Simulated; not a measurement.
A run of the program is set up as follows.

input.yaml

```yaml
crystal:
  lattice:
    - [4.0, 0.0, 0.0]
    - [0.0, 4.0, 0.0]
    - [0.0, 0.0, 4.0]
  atoms:
    - { symbol: Ni, position: [0.503377, 0.494932, 0.501524], spin: 1.0 }
    - { symbol: K, position: [-0.012531, 0.002362, 0.007961] }
    - { symbol: F, position: [0.506558, -0.011664, 0.495466] }
    - { symbol: F, position: [0.000205, 0.49637, 0.496625] }
    - { symbol: F, position: [0.514314, 0.502589, -0.001216] }
kpoints:
  mp_grid: { grid: [7, 7, 7] }
scf:
  occupations: { method: fermi_dirac, width: 0.05 }
hamiltonian:
  xc: pbe
  pseudopotentials: { kind: all_electron, lapw: { basis_error: 0.001 } }
magnetization:
  spin_polarized: true
output:
  forces: true
  stress: true
  eigenvalues: true
  populations: true
```

Potentials or basis: all-electron LAPW, scalar-relativistic.

Command:

```bash
$ dft run input.yaml --threads 4 --pin off --max-ram 14336MiB --backend cpu --events-out ev --progress --plain --runs-dir out
```

(1) Predict the band gap on the k mesh.

(2) Estimate the absolute moment.

(3) What does it give for the largest force?

Answers

(1) 0.87 eV, indirect (least direct gap 1.18 eV).

(2) 2.02 μB per cell.

(3) 0.371 eV/Å.

Caveat: an odd mesh through Γ misses points on the zone boundary, where band edges often lie; a cell with one magnetic atom can't hold antiferromagnetic order, which such compounds often take.

Time and hardware: the PBE single point behind this (5 atoms in its input) needed 1.8 min (wall time) on 4 threads of Intel Xeon 6975P-C (Granite Rapids), with a peak memory of 2.1 GiB. The host was shared with other jobs. The program was a development build.
